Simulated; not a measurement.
# Cs₂HgI₂Cl₂: field gradients at two levels of theory

Cell: a measured structure from the Crystallography Open Database (COD) whose atoms were relaxed with PBE, the cell held.

```
CELL_PARAMETERS angstrom
8.00950 0.00000 0.00000
0.00000 7.75570 0.00000
-3.06766 0.00000 9.35234
ATOMIC_POSITIONS crystal
Cs 0.19795 0.11344 0.05243
Cs 0.80205 0.61344 0.94757
Cs 0.19509 0.11358 0.54679
Cs 0.80491 0.61358 0.45321
Hg 0.74532 0.11356 0.18632
Hg 0.25468 0.61356 0.81368
I 0.60497 0.11305 0.89353
I 0.39503 0.61305 0.10647
I 0.61063 0.11308 0.41115
I 0.38937 0.61308 0.58885
Cl 0.98481 0.86740 0.24597
Cl 0.01519 0.36740 0.75403
Cl 0.98444 0.35959 0.24604
Cl 0.01556 0.85959 0.75396
```

Atoms are numbered from 1 in the order listed; like atoms form one site, named after its first atom.

First run. All values are calculated (DFT, PBE, plane waves and PAW, scalar-relativistic, 420 eV cutoff, Γ-centred 4×4×3 k-points, Fermi–Dirac smearing 0.02 eV), not measured.

| site | atom | V_zz (10²¹ V/m²) | η |
| --- | --- | --- | --- |
| Cs1 | 1 | -3.38 | 0.88 |
| Cs3 | 3 | 4.09 | 0.65 |
| Hg | 5 | -13.51 | 0.68 |
| I7 | 7 | 58.9 | 0.02 |
| I9 | 9 | 59.3 | 0.01 |
| Cl11 | 11 | 9.81 | 0.03 |
| Cl13 | 13 | 9.86 | 0.03 |

Second run. The same atoms and settings, except that the functional is r2SCAN and the cutoff is 500 eV.

Q: Given the first result, estimate the second.

A: 

| site | atom | V_zz | η | change of V_zz |
| --- | --- | --- | --- | --- |
| Cs1 | 1 | -3.75 | 0.89 | -0.37 |
| Cs3 | 3 | 4.23 | 0.72 | +0.14 |
| Hg | 5 | -16.16 | 0.65 | -2.65 |
| I7 | 7 | 56.4 | 0.02 | -2.54 |
| I9 | 9 | 57.3 | 0.02 | -2.06 |
| Cl11 | 11 | 9.33 | 0.03 | -0.48 |
| Cl13 | 13 | 9.38 | 0.03 | -0.48 |

The largest change of V_zz is on Hg, from -13.51 to -16.16. In per cent, |V_zz| changes by +3 to +11 on Cs, +20 on Hg, -4 to -3 on I, -5 on Cl (all sites that start above 0.5).

Spin–orbit coupling is left out, which by the program's warning shifts gradients at and beside heavy atoms such as Hg by some per cent, and by up to a factor of two.
For the second run: With these PAW files V_zz is typically within 2 to 3 % of all-electron values, but misses above 10 % occur on I.

Time and hardware: of two timed runs behind this (inputs of 14 atoms), the shorter needed 6.1 min of wall time and the longer 7.8 min, on one thread of Arm Neoverse V2. Launch command: `dft run input.yaml --threads 1 --pin off --max-ram 3072MiB --backend cpu --events-out ev --progress --plain --runs-dir out`. The hosts were shared, and the program was a development build.
